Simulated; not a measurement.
**GdSbPd: tuning scf mixing beta**

Crystal: GdSbPd.

```
Gd Sb Pd
1.0
     4.59258    0.00000    0.00000
    -2.29629    3.97729    0.00000
     0.00000    0.00000    7.52518
Gd Sb Pd
2 2 2
Direct
  0.00000 0.00000 0.99776
  0.00000 0.00000 0.49776
  0.66667 0.33333 0.22429
  0.33333 0.66667 0.72429
  0.33333 0.66667 0.32272
  0.66667 0.33333 0.82272
```

The cell comes from a database or a generator and needn't be the stable form of this composition.

```yaml
Program: an electronic-structure code
Task: tuning run
Functional: LDA
Potentials_or_basis: built-in PAW
Cutoff: "420 eV (not typed: the program's choice for these potentials)"
k_mesh: 6 × 6 × 3
Occupations: methfessel-paxton, width 0.05 eV
Spin: collinear spin, ferromagnetic start
Starting_moments: "[7.0, 7.0, 0.0, 0.0, 0.0, 0.0] μB"
```

These are the settings of the first run; the series varies scf mixing beta, with any setting tied to it.

Hardware: 8 threads of Arm Neoverse N1.

```tsv
scf mixing beta	energy less the last converged row (meV/atom)	SCF cycles	wall time (s)	peak memory (GiB)
0.05	0.00	18	14	0.77
0.1	0.00	16	13	0.78
0.2	0.00	17	14	0.78
0.3	0.00	16	13	0.78
0.5	0.00	17	14	0.77
0.7	0.00	17	14	0.78
0.9	0.00	16	15	0.78
```

Fastest here: 0.1 (13 s), level within noise with 0.05, 0.2, 0.3, 0.5, 0.7; slowest of those that converged: 0.9 (15 s). These are single runs, one after another on one machine, so differences under about a fifth mean little.

 The state reached can hang on the start; a lower one may exist.
